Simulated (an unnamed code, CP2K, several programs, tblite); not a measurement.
Energy against volume for an 8-atom cell of VAg3O4 from a published structure, at fixed shape and fractional coordinates, computed by several methods (PBE and r2SCAN, where shown, with plane waves in the unnamed code); the cell shown is that of r2SCAN. With free coordinates or axes held, a curve is too stiff, and on another method's shape its minimum isn't the method's own volume. Space group I-42m (No. 121), tetragonal; a = 4.974 Å, c = 9.808 Å in the conventional setting, 15.17 Å³ an atom. Around V lie 4 O at 1.72 Å; around Ag lie 4 O at 2.33 Å; around Ag lie 4 O at 2.31 Å; around O lie 1 V at 1.72 Å and 3 Ag at 2.31–2.33 Å. Spin-unpolarised calculation; the starting structure is a published one, and the numbers are computed. Energies count from each curve's lowest point; fits are third-order Birch-Murnaghan.

```
CELL_PARAMETERS angstrom
-2.48712 2.48712 4.90375
2.48712 -2.48712 4.90375
2.48712 2.48712 -4.90375
ATOMIC_POSITIONS crystal
V 0.00000 0.00000 0.00000
Ag 0.50000 0.50000 0.00000
Ag 0.25000 0.75000 0.50000
Ag 0.75000 0.25000 0.50000
O 0.09919 0.69854 0.00000
O 0.30146 0.30146 0.40064
O 0.69854 0.09919 0.00000
O 0.90081 0.90081 0.59936
```

GFN2-xTB (tblite), on the shape of the cell shown, as a cluster of 64 atoms at the zone centre:
```
V (Å³/atom)  E (meV/atom)
     13.347         75.36
     14.257         20.10
     15.167          0.00
     16.077          5.55
     16.987         30.21
```
This method gives a far smaller gap than DFT in a full basis, or none.
V₀ = 15.39 Å³ an atom and B₀ = 71 GPa.

light PBE (260 eV, its own mesh), on the shape of the cell shown:
```csv
V (Å³/atom),E (meV/atom)
13.953,82.97
14.560,41.47
15.167,12.74
15.773,0.00
16.380,19.60
16.987,32.83
```
The points scatter about a smooth fit, as a low cutoff and a light mesh can make them, so no fit is quoted.

PBE/SZV (CP2K), on the shape of the cell shown:
```csv
V (Å³/atom),E (meV/atom)
13.347,233.77
14.257,95.29
15.167,23.60
16.077,0.00
16.987,11.22
```
V₀ = 16.19 Å³ an atom and B₀ = 104 GPa.

PBE/DZVP (CP2K), on the shape of the cell shown:
```tsv
V (Å³/atom)	E (meV/atom)
13.347	161.79
14.257	53.90
15.167	5.61
16.077	0.00
16.987	25.16
```
V₀ = 15.75 Å³ an atom and B₀ = 104 GPa.

Problem. GFN1-xTB (tblite), on the shape of the cell shown, as a cluster of 64 atoms at the zone centre, gives
```
V (Å³/atom)  E (meV/atom)
     13.347         25.35
     14.257          0.00
     15.167         15.33
     16.077         59.13
     16.987        122.87
```
This method gives a far smaller gap than DFT in a full basis, or none.
What equilibrium volume and bulk modulus follow?

Solution. V₀ = 14.32 Å³ an atom and B₀ = 109 GPa.

Spin-orbit coupling is left out.

Wall-clock times, where recorded: PBE single point in the unnamed code (6 runs, 8 atoms), 2.7 to 4.9 s each on 2 threads. They ran on Arm Neoverse V1. The times give a sense of scale. The hosts were shared, so the times are rough. The unnamed code was a development build.
